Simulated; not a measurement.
## GaN: relaxation step by step

The cell of GaN is invented: species swapped into a database cell of PbSe (Cmcm, No. 63), with Ga on the Pb sites and N on the Se sites. Lengths were set from tabulated atomic sizes, so they are only a guess.

```
Ga N
1.0
     1.69499   -4.82487    0.00000
     1.69499    4.82487    0.00000
     0.00000    0.00000    3.50069
Ga N
2 2
Direct
  0.63176 0.36824 0.75000
  0.36824 0.63176 0.25000
  0.86129 0.13871 0.75000
  0.13871 0.86129 0.25000
```

All numbers below come from an electronic-structure code, DFT PBE, scalar-relativistic, plane waves, PAW. Cutoff 420 eV, Gaussian smearing, Γ-centred meshes. Cell and atoms relax first on a coarse mesh and then on a converged one. In between, the cell is made exact in the group found at 0.06 Å. The steps can't lower the symmetry of their start. No spin polarisation in the relaxation; trial moments died out in a coarse test.

Steps on the 6×6×6 mesh (4 atoms, 16 steps). The free energy counts from the last step; some steps are skipped; the plane-wave basis is renewed at times, which shifts energy and pressure.

```csv
step,ΔF (meV/atom),V (Å³/atom),P (GPa),largest force component (eV/Å)
1,693.2,14.31,-25.87,1.735
3,159.5,11.61,-10.63,0.162
4,53.3,10.77,1.53,0.207
6,13.3,11.46,1.02,0.123
8,11.8,11.70,-0.01,0.003
9,6.4,11.70,0.51,0.007
11,4.9,12.44,-0.17,0.018
13,1.2,12.29,0.29,0.004
14,1.2,12.52,0.17,0.013
16,0.0,12.71,0.11,0.014
```

The relaxed structure, after a last relaxation on the converged mesh:

```yaml
crystal:
  lattice:
    - [1.45459, -6.24561, 0.00000]
    - [1.45459, 6.24561, 0.00000]
    - [0.00000, 0.00000, 2.91347]
  atoms:
    - { symbol: Ga, position: [0.66639, 0.33361, 0.75000] }
    - { symbol: Ga, position: [0.33361, 0.66639, 0.25000] }
    - { symbol: N, position: [0.83952, 0.16048, 0.75000] }
    - { symbol: N, position: [0.16048, 0.83952, 0.25000] }
```

The symmetry stays Cmcm (No. 63). The volume per atom shrinks by 7.5 %, from 14.3 to 13.2 Å³. The shortest distance goes from 2.21 Å (Ga–N) to 2.06 Å (Ga–N). The energy falls by about 0.70 eV/atom (the start's value is from the coarse mesh). Ga is surrounded by 5 N at 2.06–2.16 Å; around N lie 5 Ga at 2.06–2.16 Å.

For GaN, the volume per atom is 13.2 Å³, the density is 5.3 g/cm³ and the formation energy is +0.221 eV/atom. The gap on the 10×10×10 mesh of the 4-atom cell is 0.69 eV.

Energies over the elements count from the elements' standard structures at the same level (N₂ as a molecule), with no fitted energy shifts.

The last run used Gaussian smearing of 0.02 eV. No dispersion correction is applied, so the spacing and binding between layers, chains or molecules are poorly described. Kohn–Sham gaps at this level usually fall short of measured ones. Symmetry constrained the relaxation, so the result can be a saddle point. In all, the 3 runs took 4 min on 1 thread of Intel(R) Xeon(R) Platinum 8259CL CPU @ 2.50GHz (Skylake/Cascade Lake), on a shared host. Another cell of GaN relaxed alike, in P6_3mc (a cell as deposited in COD), lies 0.66 eV/atom lower, so this cell isn't the stable form at this level.
